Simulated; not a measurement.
Crystal: V.

```
V
1.0
     2.60429    0.00000    0.00000
    -1.30215    2.25538    0.00000
     0.00000    0.00000    4.72334
V
2
Cartesian
  0.0000 1.5036 1.1808
  1.3021 0.7518 3.5425
```

This isn't the form of V at room conditions, which is bcc.

Base run:

```yaml
Program: an electronic-structure code
Functional: PBE
Potentials_or_basis: built-in PAW
Cutoff: "420 eV (not typed: the program's choice for these potentials)"
k_mesh: 10 × 10 × 5
Occupations: fermi-dirac, width 0.05 eV
Spin: collinear spin, ferromagnetic start
Starting_moments: "[4.0, 4.0] μB"
Fixed_moment: 8 μB
```

Its results: pressure 63.4 GPa; site moments V +3.09 μB.

Q: The run is repeated on the same cell with these changes: fixed moment from 8 μB to 1 μB; moments at the start from [4.0, 4.0] to [0.5, 0.5]. What comes out?

A: Pressure 0.6 GPa; site moments V +0.40 μB.

Caveats: the total moment is fixed, so each spin has its own Fermi level; the thresholds are loose for stress; the pressure on the cell as given is tens of GPa (some runs).

Cost: of two timed runs behind this (PBE single point; inputs of 2 atoms), the shorter took 2 s of wall time and the longer 2.1 s, on 2 threads of Arm Neoverse V2. The hosts were shared, so the times are rough. The program was a development build.
